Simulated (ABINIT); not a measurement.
HgS:

```
CELL_PARAMETERS angstrom
0.00000 2.79076 2.79076
2.79076 0.00000 2.79076
2.79076 2.79076 0.00000
ATOMIC_POSITIONS crystal
Hg 0.00000 0.00000 0.00000
S 0.50000 0.50000 0.50000
```

Measurements of this composition are mostly on another form, of space group No. 152.

Base run:

```yaml
Program: ABINIT 10.8.3 (patched build)
Functional: BLYP
Potentials_or_basis: JTH PAW PBE v2.0
Cutoff: 544 eV
k_mesh: 8 × 8 × 8
Occupations: fermi-dirac, width 0.05 eV
Spin: no spin polarisation
```

Its results: band gap on the k mesh none (metal or under the smearing width); pressure 5.0 GPa.

Question: The run is repeated on the same cell with these changes: functional from BLYP to HCTH407. What comes out?

Answer: Band gap on the k mesh none (metal or under the smearing width); pressure 2.6 GPa.

Caveats: the PAW data sets were made with another functional, which shifts forces and pressure a little; spin-orbit coupling is left out, which moves the levels of the heavy elements.

Wall time of the runs with 2 atoms in the input: BLYP band structure, 2.4 min; HCTH407 band structure, 3 min. They ran on one thread of Arm Neoverse V1. Launch command: `abinit run.abi > log 2>&1`. Each time covers all that its run computed. The hosts were shared with other jobs, which can slow a run.
